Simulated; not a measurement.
**GaSb: a tetragonal deformation path**

The task here is to estimate one member of a computed series from the others.

The COD entry's cell or inner coordinates are ideal or old and differ from later refinements, so a difference from it is no clean test against experiment.

Method: DFT LDA, scalar-relativistic, plane waves, PAW.

1 further run of the same task is left out (set aside as unsound or not needed).

**The structure to begin with**

It takes space group F-43m (No. 216, cubic). The conventional cell has a = 6.118 Å, b = 6.118 Å, c = 6.118 Å, α = 90.00°, β = 90.00°, γ = 90.00°. Around Ga (site symmetry -43m) lie 4 Sb at 2.65 Å. Around Sb (site symmetry -43m) lie 4 Ga at 2.65 Å.

Coordinates:

```cif
data_structure
_symmetry_space_group_name_H-M 'F-43m'
_symmetry_Int_Tables_number 216
_cell_length_a 6.1180
_cell_length_b 6.1180
_cell_length_c 6.1180
_cell_angle_alpha 90.000
_cell_angle_beta 90.000
_cell_angle_gamma 90.000
_cell_volume 229.00
loop_
_atom_site_label
_atom_site_type_symbol
_atom_site_symmetry_multiplicity
_atom_site_Wyckoff_symbol
_atom_site_fract_x
_atom_site_fract_y
_atom_site_fract_z
_atom_site_occupancy
Ga1 Ga 4 a 0.00000 0.00000 0.00000 1
Sb1 Sb 4 c 0.25000 0.25000 0.25000 1
```

Source of the structure: the Crystallography Open Database.

The first run:

Contents of input.yaml:

```yaml
crystal:
  lattice:
    - [0.0, 3.059, 3.059]
    - [3.059, 0.0, 3.059]
    - [3.059, 3.059, 0.0]
  atoms:
    - { symbol: Ga, position: [0.0, 0.0, 0.0] }
    - { symbol: Sb, position: [0.75, 0.75, 0.75] }
basis:
  ecutwfc: 420
kpoints:
  mp_grid: { grid: [6, 6, 6] }
hamiltonian:
  xc: lda
scf:
  occupations: { method: gaussian, width: 0.1 }
output:
  forces: true
  stress: true
  eigenvalues: true
```

Among the steps run: A first look at the start; The undisturbed cell; At ρ = 0.707; ρ = 1.414; At ρ = 0.850; At ρ = 1.200.

One table of the session follows, with a row left open; its other results are not shown here.

It belongs to the step «The scan collected». 

```
    ρ  ΔE (meV/atom)  pressure (GPa)
0.707          181.3            -3.5
0.850           57.2            -2.0
1.000            0.0            -1.7
1.200              ?               ?
1.414          347.6            -1.8
```

Estimate the missing values for ρ = 1.200.

Worked estimate for «ΔE (meV/atom)». A straight line through the neighbours (1.000, 0.0) and (1.414, 347.6) gives 0.0 + (347.6 − 0.0) × (1.200 − 1.000) / (1.414 − 1.000) = 167.9; a parabola fitted to 3 rows on both sides gives 75.3.

**Answer.** ΔE (meV/atom): 106.1; pressure (GPa): -1.7. In «ΔE (meV/atom)» the line misses by +61.8 and the parabola by -30.8.

Cost: 6 of the runs behind this (LDA single point; inputs of 2 atoms) took 1.1 to 27 s of wall time each (median 26 s), on one thread of Intel Xeon Platinum 8488C (Sapphire Rapids), where recorded. Some hosts were shared, so the times are rough. The program was a development build.
